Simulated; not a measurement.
## HgSe: single point with HF

HgSe:

```
Hg Se
1.0
     0.00000    2.90461    2.90461
     2.90461    0.00000    2.90461
     2.90461    2.90461    0.00000
Hg Se
1 1
Direct
  0.00000 0.00000 0.00000
  0.50000 0.50000 0.50000
```

Measurements of this composition are mostly on another form, of space group No. 216.

```
Program             : unnamed code
Task                : single point
Functional          : HF
Potentials or basis : built-in PAW
Cutoff              : 420 eV (not typed: the program's choice for these potentials)
k mesh              : 4 × 4 × 4
Occupations         : fermi-dirac, width 0.05 eV
Spin                : no spin polarisation
```

```json
{
 "Pressure": "3.8 GPa",
 "Band gap on the k mesh": "3.78 eV, indirect (least direct gap 6.38 eV)"
}
```

Levels at points of the mesh, in eV from the valence-band top:
| k point | band 16 | band 17 | band 18 | band 19 | band 20 | band 21 |
| --- | --- | --- | --- | --- | --- | --- |
| (0.00, 0.00, 0.00) | -1.24 | -1.24 | -1.24 | 5.14 | 16.06 | 16.06 |
| (0.00, 0.00, -0.50) | -7.04 | 0.00 | 0.00 | 9.08 | 11.75 | 11.75 |
| (0.00, -0.50, -0.50) | -5.67 | -3.03 | -3.03 | 3.78 | 12.30 | 17.30 |

Run time: 30 s on 1 × NVIDIA H100 80GB HBM3 with 2 threads of AMD EPYC 7R13 Processor (Zen 3), on a shared host, peak memory 1.6 GiB.

Caveat: the k mesh is coarse (spacing up to 0.47 Å⁻¹), so the values aren't converged, least of all with exact exchange; the pressure holds a Pulay correction of +0.4 GPa for the finite cutoff; spin-orbit coupling is left out, which moves the levels of the heavy elements; the PAW data sets come from PBE, with cores solved anew for the run's functional, which leaves a small shift of forces and pressure; the thresholds are loose for stress. A k mesh can miss the band edges.
